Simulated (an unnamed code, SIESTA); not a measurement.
Given: the input of a run of the unnamed code on TiRh3. Atoms were shifted at random by some hundredths of an Å from the given cell, which wasn't relaxed again for these runs.

The input input.yaml:

```yaml
crystal:
  lattice:
    - [3.822, 0.0, 0.0]
    - [0.0, 3.822, 0.0]
    - [0.0, 0.0, 3.822]
  atoms:
    - { symbol: Rh, position: [0.501162, 0.487362, 0.001749] }
    - { symbol: Rh, position: [0.496457, 0.00331, 0.49787] }
    - { symbol: Rh, position: [-0.007328, 0.494975, 0.503358] }
    - { symbol: Ti, position: [-0.002426, -0.002737, 0.004074] }
kpoints:
  mp_grid: { grid: [7, 7, 7] }
scf:
  occupations: { method: fermi_dirac, width: 0.05 }
hamiltonian:
  xc: pbesol
  pseudopotentials: { kind: all_electron, lapw: { basis_error: 0.001 } }
output:
  forces: true
  stress: true
  eigenvalues: true
  populations: true
```

Potentials or basis: all-electron LAPW, scalar-relativistic.

Command:

```bash
$ dft run input.yaml --threads 2 --pin off --max-ram 8192MiB --backend cpu --events-out ev --progress --plain --runs-dir out
```

Translate it to SIESTA 5.4.2. Potentials or basis there: files PseudoDojo sr-pbesol-0.4.1-standard, DZP (energy shift 0.003 Ry; two zetas on semicore shells).

As run (cutoffs and basis follow the program's own potentials, and thresholds, step limits or extra output files can differ):

The input TiRh3.fdf:

```
SystemName                      TiRh3
SystemLabel                     TiRh3
NumberOfSpecies                 2
NumberOfAtoms                   4
%block ChemicalSpeciesLabel
  1  45 Rh
  2  22 Ti
%endblock ChemicalSpeciesLabel

LatticeConstant                 1.0 Ang
%block LatticeVectors
     3.8220000000     0.0000000000     0.0000000000
     0.0000000000     3.8220000000     0.0000000000
     0.0000000000     0.0000000000     3.8220000000
%endblock LatticeVectors
AtomicCoordinatesFormat         Fractional
%block AtomicCoordinatesAndAtomicSpecies
     0.5011620000     0.4873620000     0.0017490000  1  Rh
     0.4964570000     0.0033100000     0.4978700000  1  Rh
    -0.0073280000     0.4949750000     0.5033580000  1  Rh
    -0.0024260000    -0.0027370000     0.0040740000  2  Ti
%endblock AtomicCoordinatesAndAtomicSpecies

%block kgrid.MonkhorstPack
    7   0   0  0.0
    0   7   0  0.0
    0   0   7  0.0
%endblock kgrid.MonkhorstPack
XC.Functional                   GGA
XC.Authors                      PBEsol
PAO.BasisSize                   DZP
PAO.EnergyShift                 0.003 Ry
Mesh.Cutoff                     800 Ry
OccupationFunction              FD
ElectronicTemperature           0.05 eV
MaxSCFIterations                120
SCF.MustConverge                false
SCF.Mixer.Method                Pulay
SCF.Mixer.Weight                0.25
SCF.Mixer.History               8
SCF.DM.Tolerance                5.0e-05
SCF.H.Tolerance                 1.0e-03 eV
WriteForces                     true
Charge.Mulliken                 end
%block PAO.Basis
  Rh 5
  n=4 0 2
    2.902 0.000
  n=5 0 2
    8.361 0.000
  n=4 1 2
    3.313 0.000
  n=5 1 1
    8.361
  n=4 2 2
    5.613 0.000
  Ti 5
  n=3 0 2
    3.151 0.000
  n=4 0 2
    8.703 0.000
  n=3 1 2
    3.568 0.000
  n=4 1 1
    8.703
  n=3 2 2
    6.267 0.000
%endblock PAO.Basis
```

Potentials or basis: PseudoDojo 0.4 standard (PBEsol files), converted to PSML, two zetas on semicore shells, DZP (energy shift 0.003 Ry; two zetas on semicore shells).

Run with:

```console
$ siesta < TiRh3.fdf > TiRh3.out 2>&1
```

Both were run:

|  | unnamed code | SIESTA |
| --- | --- | --- |
| Pressure | -4.0 GPa | -1.4 GPa |
| Largest force | 0.509 eV/Å | 0.619 eV/Å |

Where the unnamed code's input types no cutoff or centring, it takes its own default and a Γ-centred mesh.

Pressure is positive in compression.

Wall time with 4 atoms in the input: PBEsol single point in the unnamed code, 4.4 min on 2 threads of Arm Neoverse V1. The hosts were shared with other jobs. The unnamed code was a development build.
